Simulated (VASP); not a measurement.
# MoSe2 (P6_3/mmc) in VASP: settings compared

The runs below take MoSe2 through relaxation of cell and atoms, with PBE+D3(BJ), PBE+D4, PBE+rVV10, PBE+TS.

Everything below comes from runs of VASP 6.6.1. Logs are shortened: lines on timing, memory, paths and dates and some standing lists are left out, and cuts for length are marked.

## 1. The structure

Symmetry: P6_3/mmc, No. 194, hexagonal system. The conventional cell has a = 3.288 Å, b = 3.288 Å, c = 12.900 Å, α = 90.00°, β = 90.00°, γ = 120.00°. Around Mo (site symmetry -6m2) lie 6 Se at 2.49 Å. Around Se (site symmetry 3m) lie 3 Mo at 2.49 Å.

## 2. Relaxation of cell and atoms, PBE+D3(BJ)

File INCAR:

```
SYSTEM = MoSe2
ALGO = Normal
EDIFF = 1E-6
EDIFFG = -0.02
ENCUT = 600
GGA = PE
IBRION = 2
ISIF = 3
ISMEAR = -1
IVDW = 12
LASPH = .True.
LCHARG = .False.
LREAL = .False.
LWAVE = .False.
NELM = 100
NSW = 60
PREC = Accurate
SIGMA = 0.05
```

File KPOINTS:

```
k-points
0
Gamma
  9 9 2
  0 0 0
```

File POSCAR:

```
MoSe2
1.0
    3.2880000000      0.0000000000      0.0000000000
   -1.6440000000      2.8474915276      0.0000000000
    0.0000000000      0.0000000000     12.9000000000
Mo Se
2 4
Direct
    0.6666666667      0.3333333333      0.7500000000
    0.3333333333      0.6666666667      0.2500000000
    0.6666666667      0.3333333333      0.3750000000
    0.3333333333      0.6666666667      0.8750000000
    0.6666666667      0.3333333333      0.1250000000
    0.3333333333      0.6666666667      0.6250000000
```

Potentials or basis: VASP PAW PBE potentials, release 64 (Mo_sv, Se).

Command:

```bash
cat potpaw_PBE.64/Mo_sv/POTCAR potpaw_PBE.64/Se/POTCAR > POTCAR
mpirun -np 1 vasp_std > vasp.out
```

OUTCAR:

```text
SYSTEM = MoSe2
   EDIFF = 1E-6
   EDIFFG = -0.02
   ENCUT = 600
   GGA = PE
   IBRION = 2
   ISIF = 3
   ISMEAR = -1
   IVDW = 12
   LASPH = .True.
   LREAL = .False.
   NELM = 100
   NSW = 60
   PREC = Accurate
 IVDW          = 12

 ion  position               nearest neighbor table
   1  0.667  0.333  0.750-   4 2.49   6 2.49   4 2.49   6 2.49   4 2.49   6 2.49
   2  0.333  0.667  0.250-   3 2.49   5 2.49   3 2.49   5 2.49   3 2.49   5 2.49
   3  0.667  0.333  0.375-   2 2.49   2 2.49   2 2.49
   4  0.333  0.667  0.875-   1 2.49   1 2.49   1 2.49
   5  0.667  0.333  0.125-   2 2.49   2 2.49   2 2.49
   6  0.333  0.667  0.625-   1 2.49   1 2.49   1 2.49

  LATTYP: Found a hexagonal cell.
 ALAT       =     3.2880000000
 C/A-ratio  =     3.9233576642

  Lattice vectors:

 A1 = (   3.2880000000,   0.0000000000,   0.0000000000)
 A2 = (  -1.6440000000,   2.8474915276,   0.0000000000)
 A3 = (   0.0000000000,   0.0000000000,  12.9000000000)

Analysis of symmetry for initial positions (statically):
=====================================================================
 Subroutine PRICEL returns:
 Original cell was already a primitive cell.

 Routine SETGRP: Setting up the symmetry group for a
 hexagonal supercell.

 Subroutine GETGRP returns: Found 24 space group operations
 (whereof 12 operations were pure point group operations)
 out of a pool of 24 trial point group operations.

The static configuration has the point symmetry D_3d.
 The point group associated with its full space group is D_6h.

Analysis of symmetry for dynamics (positions and initial velocities):
=====================================================================
 Subroutine PRICEL returns:
 Original cell was already a primitive cell.

 Routine SETGRP: Setting up the symmetry group for a
 hexagonal supercell.

 Subroutine GETGRP returns: Found 24 space group operations
 (whereof 12 operations were pure point group operations)
 out of a pool of 24 trial point group operations.

The dynamic configuration has the point symmetry D_3d.
 The point group associated with its full space group is D_6h.

 Subroutine INISYM returns: Found 24 space group operations
 (whereof 12 operations are pure point group operations),
 and found     1 'primitive' translations

----------------------------------------------------------------------------------------

                                     Primitive cell

  volume of cell :     120.7769

  direct lattice vectors                    reciprocal lattice vectors
     3.288000000  0.000000000  0.000000000     0.304136253  0.175593148  0.000000000
    -1.644000000  2.847491528  0.000000000     0.000000000  0.351186295  0.000000000
     0.000000000  0.000000000 12.900000000     0.000000000  0.000000000  0.077519380

  length of vectors
     3.288000000  3.288000000 12.900000000     0.351186295  0.351186295  0.077519380

  position of ions in fractional coordinates (direct lattice)
     0.666666667  0.333333333  0.750000000
     0.333333333  0.666666667  0.250000000
     0.666666667  0.333333333  0.375000000
     0.333333333  0.666666667  0.875000000
     0.666666667  0.333333333  0.125000000
     0.333333333  0.666666667  0.625000000

  ion indices of the primitive-cell ions
   primitive index   ion index
                 1           1
                 2           2
                 3           3
                 4           4
                 5           5
                 6           6

----------------------------------------------------------------------------------------

 KPOINTS: k-points

Automatic generation of k-mesh.
 Grid dimensions read from file:
 generate k-points for:    9    9    2

 Generating k-lattice:

  Cartesian coordinates                     Fractional coordinates (reciprocal lattice)
     0.033792917  0.019510350  0.000000000     0.111111111  0.000000000  0.000000000
     0.000000000  0.039020699  0.000000000     0.000000000  0.111111111  0.000000000
     0.000000000  0.000000000  0.038759690     0.000000000  0.000000000  0.500000000

  Length of vectors
     0.039020699  0.039020699  0.038759690

  Shift w.r.t. Gamma in fractional coordinates (k-lattice)
     0.000000000  0.000000000  0.000000000

 Subroutine IBZKPT returns following result:
 ===========================================

 Found     24 irreducible k-points:

 Following reciprocal coordinates:
            Coordinates               Weight
  0.000000  0.000000  0.000000      1.000000
  0.111111  0.000000  0.000000      6.000000
  0.222222 -0.000000  0.000000      6.000000
  0.333333  0.000000  0.000000      6.000000
  0.444444 -0.000000  0.000000      6.000000
  0.111111  0.111111  0.000000      6.000000
[... 16 lines left out ...]
  0.333333  0.222222  0.500000     12.000000
  0.333333  0.333333  0.500000      2.000000
   k-points           NKPTS =     24   k-points in BZ     NKDIM =     24   number of bands    NBANDS=     31
   number of dos      NEDOS =    301   number of ions     NIONS =      6
   total plane-waves  NPLWV =  84672
   dimension x,y,z NGX =    28 NGY =   28 NGZ =  108
   dimension x,y,z NGXF=    56 NGYF=   56 NGZF=  216
   ions per type =               2   4
   NGX,Y,Z   is equivalent  to a cutoff of  14.16, 14.16, 13.92 a.u.
   NGXF,Y,Z  is equivalent  to a cutoff of  28.31, 28.31, 27.84 a.u.
 SYSTEM =  MoSe2
   PREC   = accura    normal or accurate (medium, high low for compatibility)
   ISTART =      0    job   : 0-new  1-cont  2-samecut
   ICHARG =      2    charge: 1-file 2-atom 10-const
   ISPIN  =      1    spin polarized calculation?
   LNONCOLLINEAR =      F non collinear calculations
   LSORBIT =      F    spin-orbit coupling
   LASPH  =      T    aspherical Exc in radial PAW
   ENCUT  =  600.0 eV  44.10 Ry    6.64 a.u.   6.57  6.57 25.76*2*pi/ulx,y,z
   NELM   =    100;   NELMIN=  2; NELMDL= -5     # of ELM steps
   EDIFF  = 0.1E-05   stopping-criterion for ELM
   LREAL  =      F    real-space projection
   EDIFFG = -.2E-01   stopping-criterion for IOM
   NSW    =     60    number of steps for IOM
   IBRION =      2    ionic relax: 0-MD 1-quasi-New 2-CG
   NFREE  =      1    steps in history (QN), initial steepest desc. (CG)
   ISIF   =      3    stress and relaxation
   ISYM   =      2    0-nonsym 1-usesym 2-fastsym
   POTIM  = 0.5000    time-step for ionic-motion
   TEBEG  =    0.0;   TEEND  =   0.0 temperature during run
   PSTRESS=    0.0 pullay stress
   NELECT =      52.0000    total number of electrons
   NUPDOWN=      -1.0000    fix difference up-down
   EMIN   =  10.00;   EMAX   =-10.00  energy-range for DOS
   EFERMI =   0.00;   METHOD = LEGACY
   ISMEAR =    -1;   SIGMA  =   0.05  broadening in eV -4-tet -1-fermi 0-gaus
   EFERMI_NEDOS =   21; number of points for ismear=-14 and -15
   IALGO  =     38    algorithm
   IMIX   =      4    mixing-type and parameters
     AMIX     =   0.40;   BMIX     =  1.00
     AMIX_MAG =   1.60;   BMIX_MAG =  1.00
  volume/ion in A,a.u.               =      20.13       135.84
  Fermi-wavevector in a.u.,A,eV,Ry     =   1.236179  2.336039 20.791580  1.528138
  Thomas-Fermi vector in A             =   2.370798
   LORBIT       =      0    0 simple, 1 ext, 2 COOP (PROOUT), +10 PAW based schemes
   GGA     = PE    functional components
   LHFCALC =     F    Hartree Fock is set to
   AEXX    =    0.0000 exact exchange contribution
   IVDW    =    12    specifies the selected vdW correction
   LEPSILON=     F    determine dielectric tensor
   LRPA    =     F    only Hartree local field effects (RPA)
 conjugate gradient relaxation of ions
 non-spin polarized calculation
  energy-cutoff  :      600.00
  volume of cell :      120.78
 maximum number of plane-waves:      4085
 NGX is ok and might be reduce to    28
   NGX = 13   NGY = 13   NGZ = 51

--------------------------------------- Ionic step        1  -------------------------------------------

 number of electron      52.0000000 magnetization

 Free energy of the ion-electron system (eV)
  ---------------------------------------------------
  ext. energy  EPLUGINS =         0.00000000
  ---------------------------------------------------
  free energy    TOTEN  =       -39.72286988 eV

  energy without entropy =      -39.72286325  energy(sigma->0) =      -39.72286656

------------------------ aborting loop because EDIFF is reached ----------------------------------------

 Edisp (eV)   -2.81791

 E8    (eV) :    -1.2164

  FORCE on cell =-STRESS in cart. coord.  units (eV):
  Direction    XX          YY          ZZ          XY          YZ          ZX
  --------------------------------------------------------------------------------------
  -------------------------------------------------------------------------------------
  Total       2.00735     2.00735     6.19743     0.00000     0.00000     0.00000
  in kB      26.62867    26.62867    82.21252     0.00000     0.00000     0.00000
  external pressure =       45.16 kB  Pullay stress =        0.00 kB
[... 109 lines left out ...]
  FREE ENERGIE OF THE ION-ELECTRON SYSTEM (eV)
  ---------------------------------------------------
  free  energy   TOTEN  =       -42.6480674953 eV

  energy  without entropy=      -42.6480646260  energy(sigma->0) =      -42.64806606

[... ionic steps 4 to 11 ...]

--------------------------------------- Ionic step       12  -------------------------------------------

 number of electron      52.0000002 magnetization

------------------------ aborting loop because EDIFF is reached ----------------------------------------

 Edisp (eV)   -2.87569

 E8    (eV) :    -1.2406
[... 77 lines left out ...]
  energy  without entropy=      -42.6832509319  energy(sigma->0) =      -42.68325616

--------------------------------------- Ionic step       14  -------------------------------------------

 number of electron      52.0000002 magnetization

 Free energy of the ion-electron system (eV)
  ---------------------------------------------------
  ext. energy  EPLUGINS =         0.00000000
  ---------------------------------------------------
  free energy    TOTEN  =       -39.81140512 eV

  energy without entropy =      -39.81139448  energy(sigma->0) =      -39.81139980

 E-fermi :   7.0812     XC(G=0): -10.8318

 val. band max:        6.7250582412   @ k =   0.0000   0.0000   0.0000
 cond. band min:       7.5673110361   @ k =   0.2222   0.1111   0.0000
 fundamental gap:      0.8422527949
 Fermi energy:         7.0812243429

 k-point     1 :       0.0000    0.0000    0.0000
  band No.  band energies     occupation
      1     -54.4806      2.00000
      2     -54.4806      2.00000
      3     -28.6511      2.00000
      4     -28.6510      2.00000
      5     -28.4536      2.00000
      6     -28.4536      2.00000
[... 842 lines left out ...]
  FREE ENERGIE OF THE ION-ELECTRON SYSTEM (eV)
  ---------------------------------------------------
  free  energy   TOTEN  =       -42.6851729475 eV

  energy  without entropy=      -42.6851623053  energy(sigma->0) =      -42.68516763

 reached required accuracy - stopping structural energy minimisation
```

It took 12 min on 1 thread of AMD EPYC 9R45 (Zen 5), shared host; peak memory 0.31 GiB.

Results:

* Free energy: -42.6852 eV
* Relaxed volume: 19.74 Å³/atom
* Relaxed cell: a = 3.279 Å, b = 3.279 Å, c = 12.725 Å, α = 90.00°, β = 90.00°, γ = 120.00°
* Space group after relaxing (to 0.05 Å): P6_3/mmc (No. 194)
* Energy gained by relaxing: 24.1 meV/atom
* Ionic steps: 14
* Pressure after relaxing: 0.0 GPa
* Band gap on the k mesh: 0.84 eV, indirect (least direct gap 1.46 eV)
* Dispersion energy per atom: -0.479 eV

The path:
```
step  energy change (eV)  largest force (eV/Å)  pressure (GPa)  volume (Å³)
   1              0.0000                1.1441            4.52       120.78
   2              0.2307                1.2853           -9.26       130.92
   3             -0.1073                0.1481           -1.23       124.27
   4             -0.1075                0.1809           -1.04       124.14
   5             -0.1225                0.1168           -0.28       122.48
   6             -0.1232                0.0997           -0.06       122.02
   7             -0.1275                0.0908           -0.06       121.61
   8             -0.1379                0.0632           -0.04       120.35
   9             -0.1435                0.0014            0.20       117.83
  10             -0.1443                0.0241            0.12       118.56
  11             -0.1444                0.0213            0.12       118.46
  12             -0.1443                0.0191            0.13       118.38
  13             -0.1425                0.1165           -0.76       118.94
  14             -0.1444                0.0004            0.01       118.46
```

Final structure:
```xyz
6
Lattice="3.2787 0.0000 0.0000 -1.6393 2.8394 0.0000 0.0000 0.0000 12.7250" Properties=species:S:1:pos:R:3 pbc="T T T"
Mo    1.6393    0.9465    9.5437
Mo    0.0000    1.8929    3.1812
Se    1.6393    0.9465    4.8567
Se    0.0000    1.8929   11.2192
Se    1.6393    0.9465    1.5058
Se    0.0000    1.8929    7.8683
```

Levels at points of the mesh, in eV from the valence-band top:
```csv
k point,band 23,band 24,band 25,band 26,band 27,band 28,band 29,band 30
"(0.00, 0.00, 0.00)",-1.48,-1.19,-0.67,0.00,2.46,2.46,2.54,2.54
"(0.00, 0.00, 0.50)",-1.51,-1.51,-0.16,-0.16,2.47,2.47,2.47,2.47
```

Caveat: an odd mesh through Γ misses points on the zone boundary, where band edges often lie. A hybrid or GW would open this gap; PBE tends to underestimate it.

(Continued in part 2 of 3.)
